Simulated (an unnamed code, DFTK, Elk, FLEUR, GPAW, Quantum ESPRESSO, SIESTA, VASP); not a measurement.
**One calculation of KF, 8 ways**

```xyz
2
Lattice="0.0000 2.6719 2.6719 2.6719 0.0000 2.6719 2.6719 2.6719 0.0000" Properties=species:S:1:pos:R:3 pbc="T T T"
K     0.0000    0.0000    0.0000
F     2.6719    2.6719    2.6719
```

Alike in all runs: task equation of state; functional PBEsol; k mesh 9 × 9 × 9; occupations fermi-dirac, width 0.05 eV; no spin polarisation; no spin-orbit coupling.

```json
{"program and potentials": "unnamed code, all-electron LAPW, scalar-relativistic", "plane-wave cutoff (eV)": "-", "notes": "-", "equilibrium volume (Å³/atom)": "18.68", "bulk modulus (GPa)": "33.2"}
{"program and potentials": "Quantum ESPRESSO, GBRV 1.5 PBEsol", "plane-wave cutoff (eV)": "612", "notes": "-", "equilibrium volume (Å³/atom)": "18.68", "bulk modulus (GPa)": "33.1"}
{"program and potentials": "DFTK, PseudoDojo SR PBEsol 0.4.1 standard (PBEsol)", "plane-wave cutoff (eV)": "1143", "notes": "-", "equilibrium volume (Å³/atom)": "18.63", "bulk modulus (GPa)": "33.3"}
{"program and potentials": "SIESTA, files PseudoDojo sr-pbesol-0.4.1-standard, DZP (energy shift 0.003 Ry; two zetas on semicore shells; d shell added on K)", "plane-wave cutoff (eV)": "-", "notes": "atomic basis", "equilibrium volume (Å³/atom)": "18.39", "bulk modulus (GPa)": "38.9"}
{"program and potentials": "VASP, PBE PAW files F, K_sv, 520 eV", "plane-wave cutoff (eV)": "520", "notes": "potentials made for PBE", "equilibrium volume (Å³/atom)": "18.83", "bulk modulus (GPa)": "33.0"}
{"program and potentials": "Elk, all-electron APW+lo, large basis", "plane-wave cutoff (eV)": "-", "notes": "-", "equilibrium volume (Å³/atom)": "18.68", "bulk modulus (GPa)": "33.1"}
{"program and potentials": "GPAW, PAW data sets generated for this functional", "plane-wave cutoff (eV)": "800", "notes": "-", "equilibrium volume (Å³/atom)": "18.70", "bulk modulus (GPa)": "32.8"}
{"program and potentials": "FLEUR, all-electron, FLAPW", "plane-wave cutoff (eV)": "-", "notes": "-", "equilibrium volume (Å³/atom)": "18.68", "bulk modulus (GPa)": "33.1"}
```

The equilibrium volume spans 18.39 (SIESTA, files PseudoDojo sr-pbesol-0.4.1-standard, DZP (energy shift 0.003 Ry; two zetas on semicore shells; d shell added on K)) to 18.83 Å³/atom (VASP, PBE PAW files F, K_sv, 520 eV), with all-electron results at 18.68. The bulk modulus spans 32.8 (GPAW, PAW data sets generated for this functional) to 38.9 GPa (SIESTA, files PseudoDojo sr-pbesol-0.4.1-standard, DZP (energy shift 0.003 Ry; two zetas on semicore shells; d shell added on K)), with all-electron results at 33.1 to 33.2. Rows in atomic bases carry the error of their basis and grid, which can be large.

Differences between rows come from potentials, basis sets and numerical settings, since the functional is the same but for its coding. Runs on potential files found faulty are left out.

Wall time with 2 atoms in the input: PBEsol equation of state in the unnamed code, 43 s on one thread. The hosts were shared, so times are rough. The unnamed code was a development build. Quantum ESPRESSO was version 7.5.
